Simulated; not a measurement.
# ZnNi: a sweep of one setting

```yaml
crystal:
  lattice:
    - [2.69658, 0.00000, 0.00000]
    - [0.00000, 2.69658, 0.00000]
    - [0.00000, 0.00000, 3.18195]
  atoms:
    - { symbol: Zn, position: [0.50000, 0.50000, 0.50000] }
    - { symbol: Ni, position: [0.00000, 0.00000, 0.00000] }
```

Atom numbers follow the list: Zn1, Ni2.

Structure from Materials Project entry mp-429 (possibly hypothetical), not relaxed further.

Spin polarisation is left out, and whether a magnetic state lies lower isn't shown here.

Theory: DFT, r2SCAN, all-electron LAPW, scalar-relativistic.

Numerical set-up: a Γ-centred 12×12×10 k mesh, Fermi–Dirac smearing of 0.03 eV, basis error target 1 meV/atom, no spin polarisation. One setting is then changed at a time.

```
basis error target (meV/atom)  free energy less the base's (meV/atom)  P (GPa)  cutoff chosen (eV)
                     1 (base)                                     0.0    -0.21                 313
                            3                                     0.5    -0.20                 276
                           10                                     2.1    -0.18                 237
                           30                                     6.4    -0.11                 204
                          0.1                                    -0.2    -0.21                 396
```

Run times: 5 timed runs behind this (inputs of 2 atoms) took 16 to 55 s of wall time each (median 28 s), on one thread of Arm Neoverse V1 (where recorded). Launch command of the longest: `dft run input.yaml --threads 1 --pin off --max-ram 2048MiB --backend cpu --events-out ev --progress --plain --runs-dir out`. Some hosts were shared with other jobs. The program was a development build.
